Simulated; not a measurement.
**WS2: relaxation of cell and atoms with RPBE+D3(BJ)**

WS2, a slab with vacuum:

```xyz
3
Lattice="3.1835 0.0000 0.0000 -1.5918 2.7570 0.0000 0.0000 0.0000 16.9506" Properties=species:S:1:pos:R:3 pbc="T T T"
W     0.0000    0.0000    0.0000
S     0.0000    1.8380    1.5595
S     0.0000    1.8380   15.3911
```

```yaml
Program: an electronic-structure code
Task: relaxation of cell and atoms
Functional: RPBE
Dispersion: D3(BJ)
Potentials_or_basis: built-in PAW
Cutoff: "420 eV (not typed: the program's choice for these potentials)"
k_mesh: 10 × 10 × 2
Occupations: fermi-dirac, width 0.05 eV
Spin: no spin polarisation
```

```yaml
Relaxed_volume: 17.09 Å³/atom
Relaxed_cell: a = 3.015 Å, b = 3.015 Å, c = 6.514 Å, α = 90.00°, β = 90.00°, γ = 120.00°
Space_group_after_relaxing_to_0.05_Å: P-6m2 (No. 187)
Energy_gained_by_relaxing: 177.3 meV/atom
Ionic_steps: 36
Band_gap_on_the_k_mesh: 1.46 eV
```

Step by step:
| step | energy change (eV) | largest force (eV/Å) | volume (Å³) |
| --- | --- | --- | --- |
| 1 | 0.0000 | 0.4311 | 148.77 |
| 2 | -0.2824 | 0.1427 | 134.88 |
| 3 | -0.2835 | 0.0205 | 134.36 |
| 4 | -0.2836 | 0.0005 | 134.40 |
| 5 | -0.2836 | 0.0017 | 134.33 |
| 6 | -0.2839 | 0.0248 | 132.19 |
| 7 | -0.2851 | 0.0592 | 125.58 |
| 8 | -0.2853 | 0.0530 | 124.30 |
| 9 | -0.2853 | 0.0074 | 124.99 |
| 10 | -0.2860 | 0.0342 | 121.54 |
| 11 | -0.2866 | 0.0088 | 119.13 |
| 12 | -0.2873 | 0.0403 | 115.83 |
| 13 | -0.2878 | 0.1518 | 110.79 |
| 14 | -0.2881 | 0.0371 | 112.75 |
| 15 | -0.2886 | 0.0355 | 111.16 |
| 16 | -0.2899 | 0.1637 | 104.73 |
| 17 | -0.2905 | 0.0203 | 106.08 |
| 18 | -0.2921 | 0.0570 | 102.16 |
| 19 | -0.2930 | 0.2712 | 95.39 |
| 20 | -0.2955 | 0.0085 | 95.32 |
| 21 | -0.2977 | 0.0084 | 93.53 |
| 22 | -0.3008 | 0.2793 | 87.09 |
| 23 | -0.3032 | 0.1237 | 87.35 |
| 24 | -0.3084 | 0.0155 | 84.04 |
| 25 | -0.3162 | 0.3647 | 77.44 |
| 26 | -0.3221 | 0.6898 | 71.63 |
| 27 | -0.3546 | 0.4830 | 67.57 |
| 28 | -0.3887 | 0.2631 | 64.07 |
| 29 | -0.4175 | 0.6461 | 59.97 |
| 30 | -0.4427 | 0.5141 | 58.26 |
| 31 | -0.4816 | 0.0733 | 56.55 |
| 32 | -0.5071 | 0.1377 | 54.54 |
| 33 | -0.5231 | 0.2076 | 53.04 |
| 34 | -0.5344 | 0.0002 | 51.22 |
| 35 | -0.5344 | 0.0010 | 51.27 |
| 36 | -0.5318 | 0.0002 | 51.27 |

Final structure:
```cif
data_structure
_symmetry_space_group_name_H-M 'P 1'
_symmetry_Int_Tables_number 1
_cell_length_a 3.0148
_cell_length_b 3.0148
_cell_length_c 6.5138
_cell_angle_alpha 90.000
_cell_angle_beta 90.000
_cell_angle_gamma 120.000
_cell_volume 51.27
loop_
_atom_site_label
_atom_site_type_symbol
_atom_site_fract_x
_atom_site_fract_y
_atom_site_fract_z
_atom_site_occupancy
W1 W 0.00000 0.00000 0.00000 1
S1 S 0.33333 0.66667 0.24551 1
S2 S 0.33333 0.66667 0.75449 1
```

Run time: 3.5 min on 2 threads of Intel(R) Xeon(R) Processor @ 2.50GHz (Skylake/Cascade Lake), with other jobs on the host, peak memory 0.49 GiB.

Caveat: the volume moved by over 15 %; the plane-wave basis is chosen anew once the cell has moved, so the energies of steps on either side of that aren't comparable; spin-orbit coupling is left out, which moves the levels of the heavy elements; the PAW data sets come from PBE, with cores solved anew for the run's functional, which leaves a small shift of forces and pressure.
